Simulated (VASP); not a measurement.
Na3N under changes of volume

One of the cells (26.900 Å³/atom); the others are scaled copies at fixed shape and fractional positions:

```
CELL_PARAMETERS angstrom
4.75629 0.00000 0.00000
0.00000 4.75629 0.00000
0.00000 0.00000 4.75629
ATOMIC_POSITIONS crystal
Na 0.00000 0.00000 0.50000
Na 0.00000 0.50000 0.00000
Na 0.50000 0.00000 0.00000
N 0.00000 0.00000 0.00000
```

| Item | Value |
| --- | --- |
| Program | VASP 6.6.1 |
| Functional | PBE |
| Potentials or basis | VASP PAW PBE potentials, release 64 (Na_pv, N) |
| Cutoff | 520 eV |
| k mesh | 6 × 6 × 6 |
| Occupations | fermi-dirac, width 0.05 eV |
| Spin | no spin polarisation |

```csv
volume (Å³/atom),energy over the lowest point (meV/atom),pressure (GPa)
24.790,11.31,1.9
25.317,5.86,1.3
25.845,2.28,0.8
26.900,0.00,-0.1
27.427,0.98,-0.5
27.954,?,?
```

What does the run at 27.954 Å³/atom give?

Energy over the lowest point 3.20 meV/atom; pressure -0.9 GPa.

Worked out: A Birch-Murnaghan fit of order 3 (a polynomial in V^(-2/3)) to the other rows has its minimum at 26.78 Å³/atom with B0 = V·E''(V) = 22 GPa and B' = 4.4. It gives 3.18 meV/atom at 27.954 Å³/atom, against the run's 3.20, and -dE/dV = -0.8 GPa, against -0.9.

Energies are extrapolated to zero smearing.

Timing: 6 timed runs behind this (PBE equation of state; inputs of 4 atoms) needed 38 to 48 s of wall time each (median 41 s), on one MPI rank of Intel Xeon Platinum 8488C (Sapphire Rapids). Launch command: `mpirun -np 1 vasp_std > vasp.out`. The hosts were shared with other jobs, which can slow a run.
